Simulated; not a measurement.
# Al3BC: a relaxation, part 2 of 3

The task: find the equilibrium cell of Al3BC.

DFT PBE, scalar-relativistic, plane waves, PAW. Earlier steps stand in the parts before.

### Step 3. The relaxation

input.yaml reads:

```yaml
crystal:
  lattice:
    - [3.4811766621, 0.0, 0.0]
    - [-1.7405883311, 3.0147874245, 0.0]
    - [0.0, 0.0, 11.46837206]
  atoms:
    - { symbol: Al, position: [0.66666667, 0.33333333, 0.92424496] }
    - { symbol: Al, position: [0.33333333, 0.66666667, 0.07575504] }
    - { symbol: Al, position: [0.33333333, 0.66666667, 0.42424496] }
    - { symbol: Al, position: [0.66666667, 0.33333333, 0.57575504] }
    - { symbol: Al, position: [0.0, 0.0, 0.75] }
    - { symbol: Al, position: [0.0, 0.0, 0.25] }
    - { symbol: B, position: [0.0, 0.0, 0.0] }
    - { symbol: B, position: [0.0, 0.0, 0.5] }
    - { symbol: C, position: [0.33333333, 0.66666667, 0.25] }
    - { symbol: C, position: [0.66666667, 0.33333333, 0.75] }
basis:
  ecutwfc: 420
kpoints:
  mp_grid: { grid: [12, 12, 4] }
hamiltonian:
  xc: pbe
scf:
  occupations: { method: gaussian, width: 0.02 }
output:
  forces: true
  stress: true
  eigenvalues: true
  write_density: true
  write_potential: true
  elf: true
  volumetric_format: npy
relax:
  adjacent_minimum: "off"
  f_tol: 0.005
  max_steps: 80
  cell: { stress_tol: 0.05 }
```

Started as:

```console
$ dft run input.yaml --threads 2 --pin off --max-ram 5120MiB --backend cpu --events-out ev --progress --plain --runs-dir out
```

The program printed:

```text
Warning: RAYON_NUM_THREADS=2 ignored (pool sized by the plan → 2); use --threads N
Engine: dft, x86_64-unknown-linux-gnu
Pseudopotentials: kind: paw
Pseudopotential: Al, paw, valence charge 3, recommended cutoff 420 eV (normal), Al.paw
Pseudopotential: B, paw, valence charge 3, recommended cutoff 420 eV (normal), B.paw
Pseudopotential: C, paw, valence charge 4, recommended cutoff 420 eV (normal), C.paw
Functional definition: PBE
  parameter kappa = 0.804
  parameter beta = 0.06672455060314922
  exchange = pbe_x(kappa = kappa, mu = beta*pi^2/3)
  correlation = pbe_c(beta = beta)
Crystal: 10 atoms, lattice volume = 120.361 Å³
Basis set: ecut = 420 eV, 2325 PW (Γ), exchange–correlation on 48×48×160 points (8 copies of the dense FFT grid, shifted against one another)
Bands: 26, of which v1, the nominal top of the filled ones, is band 16 counted from 1 (15 counted from 0)
Symmetry: 24 space group operations
Space group: P63/mmc (ITA 194), of the structure as read, at distance tolerance 4.9e-5 Å
k-points: 57 of 576
Non-local potential: Al, projectors of the file, l = 0: 2, l = 1: 2, l = 2: 1
Non-local potential: B, projectors of the file, l = 0: 2, l = 1: 2, l = 2: 1
Non-local potential: C, projectors of the file, l = 0: 2, l = 1: 2, l = 2: 1
PAW form: soft (Blöchl's): semilocal exchange-correlation on the pseudo side does not see the compensation charge
PAW one-centre angular grid: Al, 110 points (default); XC on 64 Gauss nodes
PAW one-centre angular grid: B, 110 points (default); XC on 64 Gauss nodes
PAW one-centre angular grid: C, 110 points (default); XC on 64 Gauss nodes
Initial density: superposition of atomic densities (neutral atoms: chi_scale 0, normalization atom), corrected by the library's trained network
Initial wavefunctions: pseudopotential atomic-orbital guess
Functional: x = pbe(κ = 0.804, μ = 0.2195149727645171), c = pbe(β = 0.06672455060314922)
SCF iter   1: F=—  HF=-4039.681153 eV  |F-HF|=—  |Δ(HF+E_count)|=         —  Δρ=2.91e-3  dr2=1.14e-2  ethr=1.77e-3  ⟨swp⟩=6.6  Hψ=8158  notcnv=0  defer=6
preconditioner: auto → Resta (q_TF=auto, 2.188 Å⁻¹)  ε∞=5.0  [insulator: Δε(μ)=0.495 eV  Ē_g=9.597 eV  σ=0.020 eV  W_gap=1.00  n_scr=24 (ndim 8)  ℏωp=19.1 eV  f_vac=0.000  D(μ)=0.00/eV (n_scr^D=0)  ε∞_Penn≈5.0]
SCF iter   2: F=—  HF=-4039.680101 eV  |F-HF|=—  |Δ(HF+E_count)|=   1.05e-3  Δρ=1.64e-3  dr2=3.22e-3  ethr=3.55e-5  ⟨swp⟩=2.1  Hψ=2344  notcnv=0  defer=180
SCF iter   3: F=—  HF=-4039.680332 eV  |F-HF|=—  |Δ(HF+E_count)|=   2.31e-4  Δρ=3.92e-4  dr2=2.68e-4  ethr=1.01e-5  ⟨swp⟩=2.4  Hψ=2125  notcnv=0  defer=180
SCF iter   4: F=—  HF=-4039.680354 eV  |F-HF|=—  |Δ(HF+E_count)|=   2.21e-5  Δρ=1.15e-4  dr2=1.95e-5  ethr=8.37e-7  ⟨swp⟩=2.6  Hψ=2091  notcnv=0  defer=180
SCF iter   5: F=—  HF=-4039.680036 eV  |F-HF|=—  |Δ(HF+E_count)|=   3.18e-4  Δρ=3.98e-5  dr2=1.76e-6  ethr=6.09e-8  ⟨swp⟩=2.0  Hψ=2124  notcnv=0  defer=180
SCF iter   6: F=-4039.680037 eV  HF=-4039.680037 eV  |F-HF|=5.14e-9  |Δ(HF+E_count)|=   3.78e-7  Δρ=4.23e-6  dr2=2.03e-8  ethr=3.13e-10  ⟨swp⟩=11.1  Hψ=10019  notcnv=0
SCF 1 converged in 6 iterations: F = -4039.680037 eV  dr2 = 2.03e-8
relax step   1: F+E_penalty+E_count = -4039.68003680 eV  Δ(F+E_penalty+E_count) = +0.000e0 eV  max|allowed force component| = 3.157e-2 eV/Å  Δτ_max = 0.0000 Å  P = +2.894 GPa  Ω = 120.361 Å³  (6 SCF iters, dr2 threshold 1.00e-7 eV, accepted)
Crystal: 10 atoms, lattice volume = 121.819 Å³
Basis set: ecut = 420 eV, 2373 PW (Γ), exchange–correlation on 48×48×160 points (8 copies of the dense FFT grid, shifted against one another)
Initial density: handed on by an earlier stage of this run
Initial wavefunctions: those handed on with the density
iter 1 solved again at ethr=2.36e-5 eV; its pass at ethr=3.10e-3 eV (dr2=7.55e-3 eV) is discarded
SCF iter   1: F=—  HF=-4039.699483 eV  |F-HF|=—  |Δ(HF+E_count)|=         —  Δρ=2.06e-3  dr2=8.13e-3  ethr=2.36e-5  ⟨swp⟩=2.4  Hψ=6783  notcnv=0
preconditioner: auto → Resta (q_TF=auto, 2.183 Å⁻¹)  ε∞=5.0  [insulator: Δε(μ)=0.418 eV  Ē_g=9.508 eV  σ=0.020 eV  W_gap=1.00  n_scr=26 (ndim 8)  ℏωp=19.0 eV  f_vac=0.000  D(μ)=0.00/eV (n_scr^D=0)  ε∞_Penn≈5.0]
SCF iter   2: F=—  HF=-4039.697083 eV  |F-HF|=—  |Δ(HF+E_count)|=   2.40e-3  Δρ=5.70e-4  dr2=7.44e-4  ethr=2.36e-5  ⟨swp⟩=2.5  Hψ=2689  notcnv=0
SCF iter   3: F=—  HF=-4039.696539 eV  |F-HF|=—  |Δ(HF+E_count)|=   5.44e-4  Δρ=1.95e-4  dr2=6.39e-5  ethr=2.33e-6  ⟨swp⟩=2.7  Hψ=2236  notcnv=0
SCF iter   4: F=—  HF=-4039.696533 eV  |F-HF|=—  |Δ(HF+E_count)|=   6.27e-6  Δρ=6.39e-5  dr2=6.96e-6  ethr=2.00e-7  ⟨swp⟩=2.0  Hψ=2348  notcnv=0
SCF iter   5: F=-4039.696535 eV  HF=-4039.696535 eV  |F-HF|=1.96e-7  |Δ(HF+E_count)|=   1.76e-6  Δρ=1.46e-5  dr2=3.63e-7  ethr=3.12e-9  ⟨swp⟩=11.6  Hψ=11056  notcnv=0
SCF 2 converged in 5 iterations: F = -4039.696535 eV  dr2 = 3.63e-7
relax step   2: F+E_penalty+E_count = -4039.69653477 eV  Δ(F+E_penalty+E_count) = -1.650e-2 eV  max|allowed force component| = 5.963e-2 eV/Å  Δτ_max = 0.0012 Å  P = +1.067 GPa  Ω = 121.819 Å³  energy of the carried Pulay correction = -1.490e-3 eV  (5 SCF iters, dr2 threshold 1.00e-6 eV, accepted)
Crystal: 10 atoms, lattice volume = 122.709 Å³
Basis set: ecut = 420 eV, 2385 PW (Γ), exchange–correlation on 48×48×160 points (8 copies of the dense FFT grid, shifted against one another)
iter 1 solved again at ethr=9.97e-6 eV; its pass at ethr=3.10e-3 eV (dr2=3.19e-3 eV) is discarded
SCF iter   1: F=—  HF=-4039.700227 eV  |F-HF|=—  |Δ(HF+E_count)|=         —  Δρ=1.35e-3  dr2=3.46e-3  ethr=9.97e-6  ⟨swp⟩=2.7  Hψ=6069  notcnv=0
preconditioner: auto → Resta (q_TF=auto, 2.181 Å⁻¹)  ε∞=5.0  [insulator: Δε(μ)=0.443 eV  Ē_g=9.467 eV  σ=0.020 eV  W_gap=1.00  n_scr=26 (ndim 8)  ℏωp=19.0 eV  f_vac=0.000  D(μ)=0.00/eV (n_scr^D=0)  ε∞_Penn≈5.0]
SCF iter   2: F=—  HF=-4039.699232 eV  |F-HF|=—  |Δ(HF+E_count)|=   9.95e-4  Δρ=3.50e-4  dr2=3.33e-4  ethr=9.97e-6  ⟨swp⟩=2.8  Hψ=2521  notcnv=0
SCF iter   3: F=—  HF=-4039.698814 eV  |F-HF|=—  |Δ(HF+E_count)|=   4.19e-4  Δρ=1.36e-4  dr2=4.04e-5  ethr=1.04e-6  ⟨swp⟩=2.9  Hψ=2250  notcnv=0
SCF iter   4: F=—  HF=-4039.698808 eV  |F-HF|=—  |Δ(HF+E_count)|=   5.14e-6  Δρ=4.02e-5  dr2=3.63e-6  ethr=1.26e-7  ⟨swp⟩=2.0  Hψ=2353  notcnv=0
SCF iter   5: F=-4039.698809 eV  HF=-4039.698809 eV  |F-HF|=7.99e-8  |Δ(HF+E_count)|=   6.48e-7  Δρ=1.02e-5  dr2=1.75e-7  ethr=3.12e-9  ⟨swp⟩=11.5  Hψ=11222  notcnv=0
SCF 3 converged in 5 iterations: F = -4039.698809 eV  dr2 = 1.75e-7
relax step   3: F+E_penalty+E_count = -4039.69880912 eV  Δ(F+E_penalty+E_count) = -2.274e-3 eV  max|allowed force component| = 1.920e-2 eV/Å  Δτ_max = 0.0030 Å  P = -0.003 GPa  Ω = 122.709 Å³  energy of the carried Pulay correction = -2.391e-3 eV  (5 SCF iters, dr2 threshold 1.00e-6 eV, accepted)
Crystal: 10 atoms, lattice volume = 122.746 Å³
iter 1 solved again at ethr=9.26e-8 eV; its pass at ethr=3.10e-3 eV (dr2=2.96e-5 eV) is discarded
SCF iter   1: F=—  HF=-4039.699211 eV  |F-HF|=—  |Δ(HF+E_count)|=         —  Δρ=1.36e-4  dr2=3.39e-5  ethr=9.26e-8  ⟨swp⟩=2.4  Hψ=7258  notcnv=0
preconditioner: auto → Resta (q_TF=auto, 2.181 Å⁻¹)  ε∞=5.0  [insulator: Δε(μ)=0.455 eV  Ē_g=9.472 eV  σ=0.020 eV  W_gap=1.00  n_scr=26 (ndim 8)  ℏωp=19.0 eV  f_vac=0.000  D(μ)=0.00/eV (n_scr^D=0)  ε∞_Penn≈5.0]
SCF iter   2: F=—  HF=-4039.698878 eV  |F-HF|=—  |Δ(HF+E_count)|=   3.33e-4  Δρ=7.86e-5  dr2=1.07e-5  ethr=9.26e-8  ⟨swp⟩=2.1  Hψ=2268  notcnv=0
SCF iter   3: F=—  HF=-4039.698874 eV  |F-HF|=—  |Δ(HF+E_count)|=   3.93e-6  Δρ=1.20e-5  dr2=2.92e-7  ethr=3.35e-8  ⟨swp⟩=2.9  Hψ=2452  notcnv=0
SCF iter   4: F=-4039.698874 eV  HF=-4039.698874 eV  |F-HF|=1.12e-9  |Δ(HF+E_count)|=   5.29e-8  Δρ=4.86e-6  dr2=1.91e-8  ethr=2.80e-10  ⟨swp⟩=10.1  Hψ=9126  notcnv=0
SCF 4 converged in 4 iterations: F = -4039.698874 eV  dr2 = 1.91e-8
relax step   4: F+E_penalty+E_count = -4039.69887436 eV  Δ(F+E_penalty+E_count) = -6.524e-5 eV  max|allowed force component| = 1.538e-2 eV/Å  Δτ_max = 0.0015 Å  P = -0.033 GPa  Ω = 122.746 Å³  energy of the carried Pulay correction = -2.428e-3 eV  (4 SCF iters, dr2 threshold 8.96e-8 eV, accepted)
Crystal: 10 atoms, lattice volume = 122.716 Å³
iter 1 solved again at ethr=8.73e-9 eV; its pass at ethr=3.10e-3 eV (dr2=2.79e-6 eV) is discarded
SCF iter   1: F=—  HF=-4039.699257 eV  |F-HF|=—  |Δ(HF+E_count)|=         —  Δρ=4.13e-5  dr2=2.90e-6  ethr=8.73e-9  ⟨swp⟩=2.3  Hψ=6909  notcnv=0
preconditioner: auto → Resta (q_TF=auto, 2.181 Å⁻¹)  ε∞=5.0  [insulator: Δε(μ)=0.457 eV  Ē_g=9.474 eV  σ=0.020 eV  W_gap=1.00  n_scr=26 (ndim 8)  ℏωp=19.0 eV  f_vac=0.000  D(μ)=0.00/eV (n_scr^D=0)  ε∞_Penn≈5.0]
SCF iter   2: F=—  HF=-4039.698930 eV  |F-HF|=—  |Δ(HF+E_count)|=   3.27e-4  Δρ=1.94e-5  dr2=5.82e-7  ethr=8.73e-9  ⟨swp⟩=2.0  Hψ=2394  notcnv=0
SCF iter   3: F=—  HF=-4039.698930 eV  |F-HF|=—  |Δ(HF+E_count)|=   1.66e-7  Δρ=5.32e-6  dr2=6.09e-8  ethr=1.82e-9  ⟨swp⟩=2.5  Hψ=2222  notcnv=0
SCF iter   4: F=-4039.698930 eV  HF=-4039.698930 eV  |F-HF|=9.81e-10  |Δ(HF+E_count)|=   1.25e-8  Δρ=1.72e-6  dr2=3.38e-9  ethr=4.62e-11  ⟨swp⟩=8.1  Hψ=7595  notcnv=0
SCF 5 converged in 4 iterations: F = -4039.698930 eV  dr2 = 3.38e-9
relax step   5: F+E_penalty+E_count = -4039.69893013 eV  Δ(F+E_penalty+E_count) = -5.577e-5 eV  max|allowed force component| = 1.171e-4 eV/Å  Δτ_max = 0.0006 Å  P = -0.000 GPa  Ω = 122.716 Å³  energy of the carried Pulay correction = -2.398e-3 eV  (4 SCF iters, dr2 threshold 1.48e-8 eV, accepted)
Initial wavefunctions: pseudopotential atomic-orbital guess (no wavefunctions were taken with the density)
iter 1 solved again at ethr=2.87e-8 eV; its pass at ethr=3.10e-3 eV (dr2=9.19e-6 eV) is discarded
SCF iter   1: F=—  HF=-4039.701924 eV  |F-HF|=—  |Δ(HF+E_count)|=         —  Δρ=5.46e-5  dr2=5.64e-7  ethr=2.87e-8  ⟨swp⟩=3.3  Hψ=12519  notcnv=0
SCF iter   2: F=—  HF=-4039.701599 eV  |F-HF|=—  |Δ(HF+E_count)|=   3.24e-4  Δρ=2.79e-5  dr2=1.21e-7  ethr=1.76e-9  ⟨swp⟩=2.0  Hψ=2394  notcnv=0
SCF iter   3: F=—  HF=-4039.701600 eV  |F-HF|=—  |Δ(HF+E_count)|=   6.29e-7  Δρ=7.12e-6  dr2=9.98e-9  ethr=3.78e-10  ⟨swp⟩=2.0  Hψ=2321  notcnv=0
SCF iter   4: F=—  HF=-4039.701600 eV  |F-HF|=—  |Δ(HF+E_count)|=   3.92e-8  Δρ=5.80e-7  dr2=1.69e-10  ethr=3.12e-11  ⟨swp⟩=2.0  Hψ=2360  notcnv=0
SCF iter   5: F=-4039.701600 eV  HF=-4039.701600 eV  |F-HF|=2.32e-11  |Δ(HF+E_count)|=  9.73e-11  Δρ=2.74e-7  dr2=3.88e-11  ethr=1.00e-12  ⟨swp⟩=5.4  Hψ=5600  notcnv=0
SCF 6 converged in 5 iterations: F = -4039.701600 eV  dr2 = 3.88e-11
relax step   6: F+E_penalty+E_count = -4039.70159997 eV  Δ(F+E_penalty+E_count) = -2.670e-3 eV  max|allowed force component| = 1.814e-4 eV/Å  Δτ_max = 0.0000 Å  P = +0.034 GPa  Ω = 122.716 Å³  stress off target by 3.97e-2 GPa  SCF on the basis re-selected at this cell (its energy is not comparable with the rows above)  (5 SCF iters)
basis re-selected at this cell: Δ(F+E_penalty+E_count) = -2.670e-3 eV, ΔP = +0.034 GPa vs the last step (what re-selecting the basis moved, of the pressure what is left beyond the Pulay correction that the steps carried, after the strain that the cell walked since its last selection, with what the two solves' SCF thresholds leave and, on support functions, any second-order correction that the steps lacked; it is no measure of the basis error at this ecutwfc). This SCF's stress stands 3.97e-2 GPa from its target on what of the cell is left free (relax.cell.stress_tol is 5.00e-2 GPa) and its largest allowed force component is 1.81e-4 eV/Å (relax.f_tol is 5.00e-3 eV/Å): within both
SCF converged after 5 iterations
Free energy (F): -4039.701600 eV
Harris-Foulkes:  -4039.701600 eV  (|F-HF|=2.32e-11)
Internal energy: -4039.701600 eV  (E = F + TS)
E sigma→0 (E₀):  -4039.701600 eV
Fermi energy:    8.721524 eV
--- Per-component energies (eV) ---
  E_band       = 93.172428
  E_kinetic    = 424.964134
  E_local      = -274.214342  (includes V_loc(G=0)·N_el)
  E_nonlocal   = 135.556484
  E_hartree    = 111.603608
  E_xc         = -403.728292
  E_vxc        = -375.720475  (∫ρ·V_xc dr)
  E_paw        = -3160.083728  (= ΣΔE_a)
  E_vpaw       = -40.620556  (= ΣTr[D̂ρ^β])
  E_aug_tail   = -0.000004  (compensation charges beyond the density's cutoff)
  E_ewald      = -873.799460
  E_smearing   = -0.000000  (= −TS)
  E_closure    = 0.000000  (closes the sum)
  Σ components = -4039.701600   (vs F -4039.701600, Δ=0.00e0)
--- Forces (eV/Å), atoms counted from 1 ---
  atom   1  Al    -0.00000000    -0.00000000    -0.00018135
  atom   2  Al     0.00000000     0.00000000     0.00018135
  atom   3  Al     0.00000000     0.00000000    -0.00018135
  atom   4  Al    -0.00000000    -0.00000000     0.00018135
  atom   5  Al     0.00000000     0.00000000     0.00000000
  atom   6  Al    -0.00000000    -0.00000000    -0.00000000
  atom   7  B     -0.00000000     0.00000000     0.00000000
  atom   8  B     -0.00000000    -0.00000000     0.00000000
  atom   9  C     -0.00000000    -0.00000000     0.00000000
  atom  10  C      0.00000000     0.00000000    -0.00000000
  max |Σ_I F_I| component: 3.64e-17 eV/Å
--- Stress (GPa, compression-positive) ---
        0.030427       0.000000       0.000000
        0.000000       0.030427       0.000000
        0.000000       0.000000       0.039670
  P = ⅓ Tr σ = 0.0335 GPa (0.335 kbar)
--- Band table (eV; the first three rows and the last of 57) ---
  k-point 0: bands = ["-5.0992", "-4.7451", "-3.0371", "-1.8049", "0.7247", "3.5889", "4.5253", "6.2878", "6.2878", "6.3331", "6.3331", "7.8789", "8.3627", "8.3627", "8.4931", "8.4931", "10.0537", "11.8845", "12.3768", "12.3768", "12.5359", "12.6345", "12.6345", "13.7801", "14.3549", "14.3549"]
  k-point 1: bands = ["-5.0587", "-4.8132", "-2.8773", "-2.0340", "1.0667", "2.8382", "5.3197", "6.2945", "6.2945", "6.3262", "6.3262", "7.4046", "8.3813", "8.3813", "8.4734", "8.4734", "10.3910", "11.5513", "12.4263", "12.4263", "12.6125", "12.6125", "12.8753", "13.8440", "14.1122", "14.3123"]
  k-point 2: bands = ["-4.9487", "-4.9487", "-2.4846", "-2.4846", "1.8609", "1.8609", "6.3101", "6.3101", "6.3101", "6.3101", "6.4232", "6.4232", "8.4268", "8.4268", "8.4268", "8.4268", "10.9905", "10.9905", "12.5331", "12.5331", "12.5331", "12.5331", "13.4375", "13.4375", "14.2185", "14.2185"]
  k-point 56: bands = ["-2.8999", "-2.8999", "0.6221", "0.6221", "1.8190", "1.8190", "2.6145", "2.6145", "2.7265", "2.7265", "3.2807", "3.2807", "5.0196", "5.0196", "6.5966", "6.5966", "9.6573", "9.6573", "12.1556", "12.1556", "12.4088", "12.4088", "14.3527", "14.3527", "15.4577", "15.4577"]
--- Relaxed structure (5 steps of the walk, 5 accepted, 1 SCFs on fresh bases) ---
  F+E_penalty+E_count = -4039.70159997 eV   max|allowed force component| = 1.814e-4 eV/Å   (the final SCF, on the basis selected at the relaxed cell)
  cell:  # Å, volume = 122.7163 Å³
    - [3.500644458665214, 2.9028975916667818e-11, 0.0]
    - [-1.7503222293577467, 3.0316470308067855, 0.0]
    - [0.0, 0.0, 11.563133373777951]
  atoms:
    - { symbol: Al, position: [0.6666666666666667, 0.33333333333333326, 0.9243228609198978] }
    - { symbol: Al, position: [0.3333333333333332, 0.6666666666666665, 0.07567713908010236] }
    - { symbol: Al, position: [0.3333333333333332, 0.6666666666666665, 0.42432286091989774] }
    - { symbol: Al, position: [0.6666666666666667, 0.33333333333333326, 0.5756771390801024] }
    - { symbol: Al, position: [3.170991296276791e-33, 6.3368720835082406e-34, 0.7500000000000001] }
    - { symbol: Al, position: [-2.40556434632597e-33, -7.823810275939585e-34, 0.25000000000000006] }
    - { symbol: B, position: [-8.701589972380223e-35, 2.8131712724904185e-35, -1.8907690940147347e-21] }
    - { symbol: B, position: [2.4016675391072385e-35, 1.8334689883595353e-34, 0.5000000000000001] }
    - { symbol: C, position: [0.3333333333333332, 0.6666666666666665, 0.25000000000000006] }
    - { symbol: C, position: [0.6666666666666667, 0.33333333333333326, 0.7500000000000001] }
```

Wall time 23 s (2 threads of Intel Xeon at 2.80GHz (Skylake/Cascade Lake), shared host); peak memory 0.54 GiB.

Relaxation path:

```csv
step,energy from step 1 (eV/cell),largest force component (eV/Å),pressure (GPa),volume (Å³)
1,0.0000,0.0316,2.89,120.36
2,-0.0165,0.0596,1.07,121.82
3,-0.0188,0.0192,0.00,122.71
4,-0.0188,0.0154,-0.03,122.75
5,-0.0189,0.0001,0.00,122.72
6,-0.0216,0.0002,0.03,122.72
```

Step 1 is the start. Step 6 repeats the geometry before it on a plane-wave basis chosen anew for that cell, so its energy need not be comparable with the rows above.

|  | before | after | change |
| --- | --- | --- | --- |
| a (Å) | 3.481 | 3.501 | +0.6 % |
| b (Å) | 3.481 | 3.501 | +0.6 % |
| c (Å) | 11.468 | 11.563 | +0.8 % |
| volume (Å³/atom) | 12.04 | 12.27 | +2.0 % |
| shortest distance (Å) | 1.998 | 2.016 | +0.9 % |
| space group (0.01 Å) | P6_3/mmc | P6_3/mmc | same |

The run keeps the 24 symmetry operations of the start, so it could not have lowered the symmetry.

Density in a lattice plane of the grid's cell (edges 3.50 and 11.56 Å, at 0.000 of the third edge), which holds Al and B.

Ten even steps from ' ' (0.06 e/Å³) to '@' (0.71 e/Å³):
```
%%##==--::--==##
--::::......::::
................
  ..::::::::::..
    --======--  
  ..::::::::::..
................
--::::......::::
%%##==--::--==##
::@@##--::--##@@
%%##==--::--==##
--::::......::::
................
  ..::::::::::..
    --======--  
  ..::::::::::..
................
--::::......::::
%%##==--::--==##
::@@##--::--##@@
```
Columns run along the first of these edges and rows up along the second, over one cell in 8 and 20 even steps from the bottom left corner. Atoms in the plane (fractional): Al at (0.00, 0.75), Al at (1.00, 0.25), B at (1.00, 1.00), B at (0.00, 0.50).

ELF in the same plane.

Ten even steps from ' ' (0.02) to '@' (0.78):
```
++%%@@%%++%%@@%%
%%%%##==::==##%%
++==----------==
  ..**######**..
..  %%@@%%@@%%  
  ..**######**..
++==----------==
%%%%##==::==##%%
++%%@@%%++%%@@%%
  --@@%%**%%@@--
++%%@@%%++%%@@%%
%%%%##==::==##%%
++==----------==
  ..**######**..
..  %%@@%%@@%%  
  ..**######**..
++==----------==
%%%%##==::==##%%
++%%@@%%++%%@@%%
  --@@%%**%%@@--
```
Columns run along the first of these edges and rows up along the second, over one cell in 8 and 20 even steps from the bottom left corner. Atoms in the plane (fractional): Al at (0.00, 0.75), Al at (1.00, 0.25), B at (1.00, 1.00), B at (0.00, 0.50).

Both are smooth fields of the valence electrons: close to the nuclei they are not physical.

Outside the cores ELF peaks at 0.89 on the C–Al line, 0.9 Å from C; 0.84 on the B–Al line, 1.1 Å from B.

[end of part 2 of 3]
